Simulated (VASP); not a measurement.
# TlCl (Pm-3m) in VASP: settings compared, part 2 of 2

VASP 6.6.1. Earlier steps stand in the parts before.

## Step 5: Band structure, PBEsol

The input, POSCAR:

```
TlCl
1.0
    3.8340000000      0.0000000000      0.0000000000
    0.0000000000      3.8340000000      0.0000000000
    0.0000000000      0.0000000000      3.8340000000
Tl Cl
1 1
Direct
    0.0000000000      0.0000000000      0.0000000000
    0.5000000000      0.5000000000      0.5000000000
```

The input, INCAR.step1:

```
  ALGO = Normal
  EDIFF = 1E-7
  ENCUT = 520
  GGA = PS
  ISIF = 2
  ISMEAR = 0
  LASPH = T
  LCHARG = T
  LREAL = F
  LWAVE = F
  NELM = 100
  PREC = Accurate
  SIGMA = 0.02
```

The input, KPOINTS.step1:

```
k-points
0
Gamma
  8 8 8
```

The input, INCAR.step2:

```
  ALGO = Normal
  EDIFF = 1E-7
  ENCUT = 520
  GGA = PS
  ICHARG = 11
  ISIF = 2
  ISMEAR = 0
  LASPH = T
  LCHARG = F
  LREAL = F
  LWAVE = F
  NELM = 100
  PREC = Accurate
  SIGMA = 0.05
```

The input, KPOINTS.step2:

```
path GXMGRX,MR
20
line-mode
reciprocal
 0.0000000000  0.0000000000  0.0000000000  G
 0.0000000000  0.5000000000  0.0000000000  X

 0.0000000000  0.5000000000  0.0000000000  X
 0.5000000000  0.5000000000  0.0000000000  M

 0.5000000000  0.5000000000  0.0000000000  M
 0.0000000000  0.0000000000  0.0000000000  G

 0.0000000000  0.0000000000  0.0000000000  G
 0.5000000000  0.5000000000  0.5000000000  R

 0.5000000000  0.5000000000  0.5000000000  R
 0.0000000000  0.5000000000  0.0000000000  X

 0.5000000000  0.5000000000  0.0000000000  M
 0.5000000000  0.5000000000  0.5000000000  R
```

Potentials or basis: VASP PAW PBE potentials, release 64 (Tl_d, Cl).

Run with:

```console
$ cat potpaw_PBE.64/Tl_d/POTCAR potpaw_PBE.64/Cl/POTCAR > POTCAR
$ cp INCAR.step1 INCAR
$ cp KPOINTS.step1 KPOINTS
$ mpirun -np 1 vasp_std > vasp.out
$ cp INCAR.step2 INCAR
$ cp KPOINTS.step2 KPOINTS
$ mpirun -np 1 vasp_std > vasp.out
```

OUTCAR:

```text
EDIFF = 1E-7
   ENCUT = 520
   GGA = PS
   ICHARG = 11
   ISIF = 2
   ISMEAR = 0
   LASPH = T
   LREAL = F
   NELM = 100
   PREC = Accurate

 ion  position               nearest neighbor table
   1  0.000  0.000  0.000-   2 3.32   2 3.32   2 3.32   2 3.32   2 3.32   2 3.32   2 3.32   2 3.32

   2  0.500  0.500  0.500-   1 3.32   1 3.32   1 3.32   1 3.32   1 3.32   1 3.32   1 3.32   1 3.32

  LATTYP: Found a simple cubic cell.
 ALAT       =     3.8340000000

  Lattice vectors:

 A1 = (   3.8340000000,   0.0000000000,   0.0000000000)
 A2 = (   0.0000000000,   3.8340000000,   0.0000000000)
 A3 = (   0.0000000000,   0.0000000000,   3.8340000000)

Analysis of symmetry for initial positions (statically):
=====================================================================
 Subroutine PRICEL returns:
 Original cell was already a primitive cell.

 Routine SETGRP: Setting up the symmetry group for a
 simple cubic supercell.

 Subroutine GETGRP returns: Found 48 space group operations
 (whereof 48 operations were pure point group operations)
 out of a pool of 48 trial point group operations.

The static configuration has the point symmetry O_h .

Analysis of symmetry for dynamics (positions and initial velocities):
=====================================================================
 Subroutine PRICEL returns:
 Original cell was already a primitive cell.

 Routine SETGRP: Setting up the symmetry group for a
 simple cubic supercell.

 Subroutine GETGRP returns: Found 48 space group operations
 (whereof 48 operations were pure point group operations)
 out of a pool of 48 trial point group operations.

The dynamic configuration has the point symmetry O_h .

 Subroutine INISYM returns: Found 48 space group operations
 (whereof 48 operations are pure point group operations),
 and found     1 'primitive' translations

----------------------------------------------------------------------------------------
[... 112 lines left out ...]
   LEPSILON=     F    determine dielectric tensor
   LRPA    =     F    only Hartree local field effects (RPA)
 non-spin polarized calculation
 Gauss-broadening in eV      SIGMA  =   0.05
  energy-cutoff  :      520.00
  volume of cell :       56.36
 maximum number of plane-waves:      1568
 NGX is ok and might be reduce to    30

 number of electron      20.0000005 magnetization

 Free energy of the ion-electron system (eV)
  ---------------------------------------------------
  ext. energy  EPLUGINS =         0.00000000
  ---------------------------------------------------
  free energy    TOTEN  =        -6.26734386 eV

  energy without entropy =       -6.26734386  energy(sigma->0) =       -6.26734386

 E-fermi :   2.8381     XC(G=0):  -9.3685

 val. band max:        2.6001829616   @ k =   0.0000   0.5000   0.0000
 cond. band min:       4.5384293650   @ k =   0.0000   0.5000   0.0000
 fundamental gap:      1.9382464034
 Fermi energy:         2.8381169783

 k-point     1 :       0.0000    0.0000    0.0000
  band No.  band energies     occupation
      1     -11.1658      2.00000
      2      -7.2991      2.00000
      3      -7.2991      2.00000
      4      -7.0530      2.00000
      5      -7.0530      2.00000
      6      -7.0530      2.00000
      7      -2.0283      2.00000
      8       1.0605      2.00000
      9       1.0605      2.00000
     10       1.0605      2.00000
     11      10.2727      0.00000
     12      10.2727      0.00000
     13      10.3472      0.00000
     14      10.3472      0.00000
[... 377 lines left out ...]
      1     -10.8996      2.00000
      2      -7.2757      2.00000
      3      -7.1347      2.00000
      4      -7.1334      2.00000
      5      -7.1237      2.00000
      6      -7.0494      2.00000
      7      -2.8614      2.00000
      8       1.3212      2.00000
      9       1.5082      2.00000
     10       2.4913      2.00000
     11       4.7483      0.00000
     12       8.8824      0.00000
     13       9.1548      0.00000
     14      11.3302      0.00000

 [... further k-points ...]

------------------------ aborting loop because EDIFF is reached ----------------------------------------

  FORCE on cell =-STRESS in cart. coord.  units (eV):
  Direction    XX          YY          ZZ          XY          YZ          ZX
  --------------------------------------------------------------------------------------
  -------------------------------------------------------------------------------------
  Total        0.8424486      0.8424486      0.8424486     -0.0000000      0.0000000     -0.0000000
  in kB       23.9495659     23.9495659     23.9495659     -0.0000000      0.0000000     -0.0000000
  external PRESSURE =      23.9495659 kB  Pullay stress =       0.0000000 kB

 VOLUME and BASIS-vectors are now :
 -----------------------------------------------------------------------------
  energy-cutoff  :      520.00
  volume of cell :       56.36
      direct lattice vectors                 reciprocal lattice vectors
     3.834000000  0.000000000  0.000000000     0.260824204  0.000000000  0.000000000
     0.000000000  3.834000000  0.000000000     0.000000000  0.260824204  0.000000000
     0.000000000  0.000000000  3.834000000     0.000000000  0.000000000  0.260824204

 POSITION                                       TOTAL-FORCE (eV/Angst)
 -----------------------------------------------------------------------------------
      0.00000      0.00000      0.00000         0.000000      0.000000      0.000000
      1.91700      1.91700      1.91700         0.000000      0.000000      0.000000
 -----------------------------------------------------------------------------------
    total drift:                                0.000000      0.000000      0.000000

  FREE ENERGIE OF THE ION-ELECTRON SYSTEM (eV)
  ---------------------------------------------------
  free  energy   TOTEN  =        -6.2673438592 eV

  energy  without entropy=       -6.2673438592  energy(sigma->0) =       -6.26734386
```

OUTCAR.step1:

```text
EDIFF = 1E-7
   ENCUT = 520
   GGA = PS
   ISIF = 2
   ISMEAR = 0
[... 632 lines left out ...]
 -----------------------------------------------------------------------------------
      0.00000      0.00000      0.00000         0.000000      0.000000      0.000000
      1.91700      1.91700      1.91700         0.000000      0.000000      0.000000
 -----------------------------------------------------------------------------------
    total drift:                                0.000000      0.000000     -0.000000

  FREE ENERGIE OF THE ION-ELECTRON SYSTEM (eV)
  ---------------------------------------------------
  free  energy   TOTEN  =        -6.4570449038 eV

  energy  without entropy=       -6.4570449038  energy(sigma->0) =       -6.45704490
```

It took 57 s on 1 thread of Intel Xeon Platinum 8259CL at 2.50GHz (Skylake/Cascade Lake), shared host; peak memory 0.23 GiB.

Results:

```
Band gap on the k mesh  : 1.94 eV, direct
Band gap along the path : 1.94 eV, direct
```

Levels at the corners of the path, in eV from the valence-band top:
| point | band 8 | band 9 | band 10 | band 11 | band 12 | band 13 |
| --- | --- | --- | --- | --- | --- | --- |
| Γ | -1.54 | -1.54 | -1.54 | 7.67 | 7.67 | 7.75 |
| X | -1.09 | -1.09 | 0.00 | 1.94 | 6.48 | 6.48 |
| X | -1.09 | -1.09 | 0.00 | 1.94 | 6.48 | 6.48 |
| M | -3.04 | -3.04 | -1.05 | 4.81 | 4.81 | 8.26 |
| M | -3.04 | -3.04 | -1.05 | 4.81 | 4.81 | 8.26 |
| Γ | -1.54 | -1.54 | -1.54 | 7.67 | 7.67 | 7.75 |
| Γ | -1.54 | -1.54 | -1.54 | 7.67 | 7.68 | 7.75 |
| R | -2.04 | -2.04 | -2.04 | 2.41 | 2.41 | 2.41 |
| R | -2.04 | -2.04 | -2.04 | 2.41 | 2.41 | 2.41 |
| X | -1.09 | -1.09 | 0.00 | 1.94 | 6.48 | 6.48 |
| M | -3.04 | -3.04 | -1.05 | 4.81 | 4.81 | 8.26 |
| R | -2.04 | -2.04 | -2.04 | 2.41 | 2.41 | 2.41 |

Caveat: the log is that of the step along the path at fixed density, whose energy, stress, charges and moments have no meaning; the PAW data sets were made with another functional, which shifts forces and pressure a little; spin-orbit coupling is left out, which as a rule narrows the gap of such compounds by several tenths of an eV. PBEsol gaps usually lie below the measured ones, often by a third to a half.

## Step 6: For comparison

An earlier run on the cell as given: functional PBE; potentials or basis VASP PAW PBE potentials, release 64 (Tl_d, Cl); cutoff 520 eV; k mesh 7 × 7 × 7; occupations fermi-dirac, width 0.05 eV; no spin polarisation.

* Pressure: 1.2 GPa
* Band gap on the k mesh: 2.54 eV, direct

## Step 7: Summary

```tsv
task	level	potentials or basis	k mesh	smearing	ladder	gap on the mesh (eV)
equation of state	PBE+TS	VASP PAW PBE potentials, release 64 (Tl_d, Cl)	7 × 7 × 7	gaussian 0.05 eV	-	-
band structure	LDA	VASP PAW LDA potentials, release 64 (Tl_d, Cl)	8 × 8 × 8	gaussian 0.02 eV	free	1.84
band structure	PBE	VASP PAW PBE potentials, release 64 (Tl_d, Cl)	8 × 8 × 8	gaussian 0.02 eV	free	2.08
band structure	PBEsol	VASP PAW PBE potentials, release 64 (Tl_d, Cl)	8 × 8 × 8	gaussian 0.02 eV	free	1.94
single point	PBE	VASP PAW PBE potentials, release 64 (Tl_d, Cl)	7 × 7 × 7	fermi-dirac 0.05 eV	-	2.54
```

Alike in all rows: no spin polarisation; cell as given; cutoff (eV) 520.

Caveats: spin-orbit coupling is left out, which as a rule narrows the gap of such compounds by several tenths of an eV (some runs); the PAW data sets were made with another functional, which shifts forces and pressure a little (some runs); an odd mesh through Γ misses points on the zone boundary, where band edges often lie (some runs).

Absolute energies hang on the potentials; compare differences alone.
